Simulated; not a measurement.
Crystal: SiO2.

```
CELL_PARAMETERS angstrom
5.06907 0.00000 0.00000
-2.53454 4.38995 0.00000
0.00000 0.00000 8.55849
ATOMIC_POSITIONS crystal
Si 0.33333 0.66667 0.43713
Si 0.33333 0.66667 0.06287
Si 0.66667 0.33333 0.56287
Si 0.66667 0.33333 0.93713
O 0.42126 0.00000 0.00000
O 0.33333 0.66667 0.25000
O 0.66667 0.33333 0.75000
O 0.00000 0.57874 0.50000
O 0.57874 0.57874 0.00000
O 0.57874 0.00000 0.50000
O 0.42126 0.42126 0.50000
O 0.00000 0.42126 0.00000
```

The cell comes from a database or a generator and needn't be the stable form of this composition.

* Program: an electronic-structure code
* Task: relaxation of cell and atoms
* Functional: RPBE
* Dispersion: D3(BJ)
* Potentials or basis: built-in PAW
* Cutoff: 420 eV (not typed: the program's choice for these potentials)
* k mesh: 6 × 6 × 3
* Occupations: fermi-dirac, width 0.05 eV
* Spin: no spin polarisation

At the start: volume 15.87 Å³/atom.

Problem. How do energy, volume and symmetry change on relaxing?

Solution. It ends after 11 steps and the volume is 14.92 Å³/atom (-6.0 %); space group P6_322 (No. 182, to 0.05 Å).

The path:
```tsv
step	energy change (eV)	largest force (eV/Å)	volume (Å³)
1	0.0000	0.3673	190.45
2	-0.0263	0.2975	191.39
3	-0.0743	0.1187	192.23
4	-0.1251	0.1132	189.32
5	-0.1814	0.0847	185.22
6	-0.2153	0.1552	178.70
7	-0.2189	0.0026	179.89
8	-0.2014	0.0027	179.89
9	-0.2050	0.0221	178.72
10	-0.2045	0.0008	179.00
11	-0.2016	0.0009	179.00
```

Final structure:
```yaml
crystal:
  lattice:
    - [4.89681, 0.00000, 0.00000]
    - [-2.44841, 4.24077, 0.00000]
    - [0.00000, 0.00000, 8.61975]
  atoms:
    - { symbol: Si, position: [0.33333, 0.66667, 0.43691] }
    - { symbol: Si, position: [0.33333, 0.66667, 0.06309] }
    - { symbol: Si, position: [0.66667, 0.33333, 0.56309] }
    - { symbol: Si, position: [0.66667, 0.33333, 0.93691] }
    - { symbol: O, position: [0.37865, 0.00000, 0.00000] }
    - { symbol: O, position: [0.33333, 0.66667, 0.25000] }
    - { symbol: O, position: [0.66667, 0.33333, 0.75000] }
    - { symbol: O, position: [0.00000, 0.62135, 0.50000] }
    - { symbol: O, position: [0.62135, 0.62135, 0.00000] }
    - { symbol: O, position: [0.62135, 0.00000, 0.50000] }
    - { symbol: O, position: [0.37865, 0.37865, 0.50000] }
    - { symbol: O, position: [0.00000, 0.37865, 0.00000] }
```

Caveat: the plane-wave basis is chosen anew once the cell has moved, so the energies of steps on either side of that aren't comparable; the pressure holds a Pulay correction of +0.5 GPa for the finite cutoff; the PAW data sets come from PBE, with cores solved anew for the run's functional, which leaves a small shift of forces and pressure.

Timing: the RPBE+D3(BJ) cell relaxation behind this (12 atoms in its input) needed 26 s of wall time on 4 threads of Arm Neoverse V2, with a peak memory of 0.54 GiB. Launch command: `dft run input.yaml --threads 4 --pin off --max-ram 11264MiB --backend cpu --events-out ev --progress --plain --runs-dir out`. The host was shared, and the program was a development build.
